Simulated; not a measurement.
# Ag2S: properties at the relaxed cell

One table from this session's results is given with a row withheld; the runs are named, their logs left out.

Computed with an electronic-structure code (DFT PBE, scalar-relativistic, plane waves, PAW, unless a step's input says otherwise).

1 further run of the same task is left out (set aside as unsound or not needed).

### The structure to begin with

Symmetry: Fm-3m, No. 225, cubic system. Conventional cell: a = 6.235 Å, b = 6.235 Å, c = 6.235 Å, α = 90.00°, β = 90.00°, γ = 90.00°. Ag (site symmetry -43m) is surrounded by 4 S at 2.70 Å. S (site symmetry m-3m) has 8 Ag at 2.70 Å as nearest neighbours.

Structure file:

```cif
data_structure
_symmetry_space_group_name_H-M 'P 1'
_symmetry_Int_Tables_number 1
_cell_length_a 4.4091
_cell_length_b 4.4091
_cell_length_c 4.4091
_cell_angle_alpha 60.000
_cell_angle_beta 60.000
_cell_angle_gamma 60.000
_cell_volume 60.61
loop_
_atom_site_label
_atom_site_type_symbol
_atom_site_fract_x
_atom_site_fract_y
_atom_site_fract_z
_atom_site_occupancy
Ag1 Ag 0.75000 0.75000 0.75000 1
Ag2 Ag 0.25000 0.25000 0.25000 1
S1 S 0.00000 0.00000 0.00000 1
```

It goes back to an entry of the Materials Project.

It is the result of an earlier relaxation at this level (volume 20.20 Å³/atom; gap on the mesh: none (metal)).

Set-up of the first run:

The input, input.yaml:

```yaml
crystal:
  lattice:
    - [0.0, 3.117727465, 3.117727465]
    - [3.117727465, 0.0, 3.117727465]
    - [3.117727465, 3.117727465, 0.0]
  atoms:
    - { symbol: Ag, position: [0.75, 0.75, 0.75] }
    - { symbol: Ag, position: [0.25, 0.25, 0.25] }
    - { symbol: S, position: [0.0, 0.0, 0.0] }
basis:
  ecutwfc: 420
kpoints:
  mp_grid: { grid: [12, 12, 12] }
hamiltonian:
  xc: pbesol
scf:
  occupations: { method: gaussian, width: 0.1 }
output:
  forces: true
  stress: true
  eigenvalues: true
relax:
  adjacent_minimum: "off"
  f_tol: 0.005
  max_steps: 50
  cell: { stress_tol: 0.05 }
```

Started as:

```console
> dft run input.yaml --threads 1 --pin off --max-ram 2560MiB --backend cpu --events-out ev --progress --plain --runs-dir out
```

Among the steps run: The cell under PBEsol; The cell under PBE+D3(BJ); Relaxing with LDA.

One of the session's tables, all rows but one given; the rest of the session is left out.

It belongs to the step «Relaxed cells side by side». 

```
functional  a (Å)  b (Å)  c (Å)  volume (Å³/atom)
       PBE  4.409  4.409  4.409             20.20
    PBEsol  4.306  4.306  4.306             18.82
PBE+D3(BJ)  4.332  4.332  4.332             19.16
       LDA      ?      ?      ?                 ?
```

**Question.** Estimate the row for LDA.

The run gave: a (Å): 4.251; b (Å): 4.251; c (Å): 4.251; volume (Å³/atom): 18.11. In the column «a (Å)» it is the lowest.

Wall time of the runs with 3 atoms in the input, where recorded: PBE cell relaxation, 42 s; PBE+D3(BJ) cell relaxation, 55 s; PBEsol cell relaxation, 56 s; LDA cell relaxation, 60 s. They ran on one thread of AMD EPYC (Zen 3). Each time covers all that its run computed. The hosts were shared with other jobs. The program was a development build.
